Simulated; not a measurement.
A calculation with the program of MgSe (native input, structure typed inline):

The input input.yaml:

```yaml
crystal:
  lattice:
    - [3.85443906, 0.0, 0.0]
    - [1.92721953, 3.3380421433, 0.0]
    - [1.92721953, 1.1126807144, 3.1471363139]
  atoms:
    - { symbol: Se, position: [0.5, 0.5, 0.5] }
    - { symbol: Mg, position: [0.0, 0.0, 0.0] }
hamiltonian:
  xc: pbe0
  pseudopotentials: { kind: paw, partial_waves: polarizable }
  dispersion: d3bj
kpoints:
  mp_grid: { grid: [4, 4, 4] }
  band_path:
    path:
      - [[0.0, 0.0, 0.0], [0.5, 0.0, 0.5], [0.5, 0.25, 0.75], [0.375, 0.375, 0.75], [0.0, 0.0, 0.0], [0.5, 0.5, 0.5], [0.625, 0.25, 0.625], [0.5, 0.25, 0.75], [0.5, 0.5, 0.5], [0.375, 0.375, 0.75]]
      - [[0.625, 0.25, 0.625], [0.5, 0.0, 0.5]]
    npoints: 4
scf:
  occupations: { method: methfessel_paxton, width: 0.05 }
  n_extra_bands: 6
output:
  forces: true
  stress: true
  eigenvalues: true
  fatbands: false
```

Potentials or basis: built-in PAW polarizable.

Launch:

```bash
$ dft run input.yaml --threads 2 --pin off --max-ram 5120MiB --backend cpu --events-out ev --progress --plain --runs-dir out
```

Q: Write the same calculation in another form: ASE script, structure from a P1 CIF.

A: As run:

run.py

```python
import json

import ase.io
import numpy as np

import dft as az

atoms = ase.io.read("MgSe.cif")
atoms.info.pop("occupancy", None)

calculation = (
    az.Crystal.from_ase(atoms)
    .calculation()
    .kpoints(4, 4, 4)
    .functional("pbe0", dispersion="d3bj")
    .pseudopotentials(kind="paw", partial_waves="polarizable")
    .scf(extra_bands=6)
    .occupations(method="methfessel_paxton", width=0.05)
    .band_structure(path=(((0.0, 0.0, 0.0), (0.5, 0.0, 0.5), (0.5, 0.25, 0.75), (0.375, 0.375, 0.75), (0.0, 0.0,
        0.0), (0.5, 0.5, 0.5), (0.625, 0.25, 0.625), (0.5, 0.25, 0.75), (0.5, 0.5, 0.5), (0.375, 0.375, 0.75)),
        ((0.625, 0.25, 0.625), (0.5, 0.0, 0.5))), intervals=4)
    .density()
    .potential()
    .output_files(volumetric_format="npy")
    .electron_localization_function()
    .forces()
    .stress()
    .band_table(publish=True)
)
outcome = calculation.run(threads=2, events_out="events.jsonl")

report = outcome.report
for line in open("events.jsonl"):
    event = json.loads(line)
    if event["event"] == "scf_iter":
        d = event["data"]
        print(f"SCF {d['iter']:3d}  HF = {d['harris_foulkes_ev']:.6f} eV  dr2 = {d['dr2_ev']:.2e} eV")
    elif event["event"] in ("relax_step", "md_step"):
        d = event["data"]
        print(f"{event['event']} {d['step']:3d}  E = {d['lagrangian_ev']:.6f} eV")
np.set_printoptions(precision=5, suppress=True, linewidth=110)
print("converged:", report["converged"], "after", report["n_iterations"], "iterations")
print(f"free energy {report['free_energy_ev']:.6f} eV, Fermi level {report['fermi_energy_ev']:.4f} eV")
for key in ("band_edges_ev", "magnetization_mub", "site_moments_mub", "site_moments_nc_mub", "forces_ev_ang",
                "stress_gpa", "kpoints_frac", "eigenvalues_ev"):
    if report.get(key) is not None:
        print(key, np.array(report[key]), sep="\n")
```

Contents of MgSe.cif:

```cif
data_MgSe
_cell_length_a 3.85443906
_cell_length_b 3.85443906
_cell_length_c 3.85443906
_cell_angle_alpha 60.00000000
_cell_angle_beta 60.00000000
_cell_angle_gamma 60.00000000
_space_group_name_H-M_alt 'P1'
_space_group_name_Hall 'P 1'
_space_group_IT_number 1
loop_
_space_group_symop_operation_xyz
'x,y,z'
loop_
_atom_site_label
_atom_site_type_symbol
_atom_site_symmetry_multiplicity
_atom_site_Wyckoff_symbol
_atom_site_fract_x
_atom_site_fract_y
_atom_site_fract_z
_atom_site_occupancy
Se1 Se 1 a 0.5000000000 0.5000000000 0.5000000000 1
Mg1 Mg 1 a 0.0000000000 0.0000000000 0.0000000000 1
```

Potentials or basis: built-in PAW polarizable.

Launch:

```sh
$ python run.py
```

Both were run:

|  | native input, structure typed inline | ASE script, structure from a P1 CIF |
| --- | --- | --- |
| Pressure | -2.2 GPa | -2.2 GPa |
| Band gap on the k mesh | 3.39 eV, indirect (least direct gap 4.32 eV) | 3.39 eV, indirect (least direct gap 4.32 eV) |
| Band gap along the path | 3.39 eV, indirect (least direct gap 4.32 eV) | 3.39 eV, indirect (least direct gap 4.32 eV) |

Keys that steer only the numerical path or the files written may differ.

Caveat: the k mesh is coarse (spacing up to 0.50 Å⁻¹), so the values aren't converged, least of all with exact exchange; the PAW data sets were made with another functional, which shifts forces and pressure a little; the thresholds are loose for stress.

Timing: two timed runs behind this (PBE0+D3(BJ) band structure; inputs of 2 atoms) took 50 s of wall time each, on 2 threads of Arm Neoverse V1. The hosts were shared, and the program was a development build.
